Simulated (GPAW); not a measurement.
Input of a GPAW 26.7.0 run:

Contents of run.py:

```python
import numpy as np
from ase import Atoms
from ase.dft.bandgap import bandgap
from ase.io import write
from gpaw import GPAW, PW
from gpaw.response.df import DielectricFunction

atoms = Atoms(['O', 'Li', 'Li'],
              cell=[[0.0, 2.3268543819, 2.3268543819],
                    [2.3268543819, 0.0, 2.3268543819],
                    [2.3268543819, 2.3268543819, 0.0]],
              scaled_positions=[[0.0, 0.0, 0.0],
                                [0.25, 0.25, 0.25],
                                [0.75, 0.75, 0.75]],
              pbc=True)

calc = GPAW(mode=PW(600),
            xc='GLLBSC',
            kpts={'size': (8, 8, 8), 'gamma': True},
            occupations={'name': 'fermi-dirac', 'width': 0.001},
            nbands=12,
            convergence={'density': 1e-06},
            maxiter=150,
            txt='gpaw.txt')
atoms.calc = calc
energy = atoms.get_potential_energy()
calc.write('gs.gpw')
write('result.traj', atoms)
print('Fermi level:', round(calc.get_fermi_level(), 4), 'eV')
print(f'Gap: {bandgap(calc)[0]:.4f} eV, direct: {bandgap(calc, direct=True)[0]:.4f} eV')

dense = calc.fixed_density(kpts={'size': (12, 12, 12), 'gamma': True},
                           nbands=94, convergence={'bands': 88, 'eigenstates': 1e-7},
                           update_fermi_level=True, txt='dense.txt')
dense.write('dense.gpw', mode='all')

df = DielectricFunction('dense.gpw', frequencies={'type': 'nonlinear', 'domega0': 0.1, 'omega2': 10},
                        eta=0.3, ecut=70, nbands=88, txt='df.txt')
for i, q_c in enumerate([[0.0833333333, 0.0833333333, 0.0], [0.3333333333, 0.3333333333, 0.0]]):
    eels0, eels = df.get_eels_spectrum(xc='RPA', q_c=q_c, filename=f'eels_{i}.csv')
    q = np.linalg.norm(2 * np.pi * np.array(q_c) @ atoms.cell.reciprocal())
    w = df.get_frequencies()
    print(f'|q| = {q:.4f} 1/A: loss peak at {w[eels[w < 45].argmax()]:.3f} eV (below 45 eV)')
```

Potentials or basis: the program's PAW data sets (release 1.2.1) made for this functional, pw.

Run with:

```sh
$ OMP_NUM_THREADS=1 python run.py
```

Q: Estimate the band gap on the k mesh, Kohn-Sham part alone.

A: 6.09 eV, direct.

Caveat: the highest transitions drop out of the frequency grid; a model potential gives levels but no total energy; response on these states lacks terms of the Hamiltonian. A k mesh can miss the band edges.

Time and hardware: the GPAW run behind this (3 atoms in its input) took 4.4 min (wall time) on one thread of Arm Neoverse V1. The host was shared, so the time is rough.
